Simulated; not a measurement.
Computed properties of TlCl3 (C2/m)

All numbers come from an electronic-structure code. Calculated for a static, non-magnetic cell.

The cell is an 8-atom cell of TlCl3 (C2/m) from a materials database; cell and atoms were relaxed with r2SCAN+rVV10. It is monoclinic, C2/m (No. 12); a = 6.577 Å, b = 11.379 Å, c = 6.293 Å, β = 110.0° in the conventional setting, 27.67 Å³ an atom. Tl has 6 Cl at 2.61 Å; Cl has 2 Tl at 2.61 Å.

```cif
data_structure
_symmetry_space_group_name_H-M 'C2/m'
_symmetry_Int_Tables_number 12
_cell_length_a 6.5775
_cell_length_b 11.3785
_cell_length_c 6.2933
_cell_angle_alpha 90.000
_cell_angle_beta 109.976
_cell_angle_gamma 90.000
_cell_volume 442.67
loop_
_atom_site_label
_atom_site_type_symbol
_atom_site_symmetry_multiplicity
_atom_site_Wyckoff_symbol
_atom_site_fract_x
_atom_site_fract_y
_atom_site_fract_z
_atom_site_occupancy
Tl1 Tl 4 g 0.50000 0.66644 0.00000 1
Cl1 Cl 8 j 0.75463 0.82676 0.24916 1
Cl2 Cl 4 i 0.23273 0.00000 0.25330 1
```

On this one geometry the levels give:

| level | k mesh | gap (eV) | kind | edges | least direct gap (eV) | rough cost |
| --- | --- | --- | --- | --- | --- | --- |
| PBE+SOC | 6×6×4 | 2.18 | indirect | Y → Γ | 2.22 | 4 core-minutes |
| r2SCAN | 6×6×4 | 2.56 | indirect | (0.260, 0.271, 0.354) → Γ | 2.60 | 60 core-seconds |
| HSE06 | 4×4×4 | 3.30 | indirect | Y → Γ | 3.39 | 11 core-minutes |
| PBE0 | 4×4×4 | 4.02 | indirect | Y → Γ | 4.11 | 11 core-minutes |

Wave cutoffs: 420 eV, 500 eV (r2SCAN).
Points off the special ones are mesh points or PBE's searched band edges, reused at the other levels. PBE's own run along the path (2.18 eV) came before the search for the edges and missed one, so it isn't listed.
Costs come from shared machines and give only the order. The runs had 4 threads of Arm Neoverse V2, with other jobs on the host.

With HSE06 the valence top lies at Y and the conduction bottom at Γ, 3.30 eV higher; the smallest vertical gap, at Γ, is 3.39 eV.

All these functionals give a gap of the same kind, indirect.

Only the levels marked +SOC include spin-orbit coupling.

Coordinates of k points refer to the reciprocal vectors of the primitive cell of the runs.

The meshes of the hybrids are coarse, so their gaps aren't converged to the digits shown.
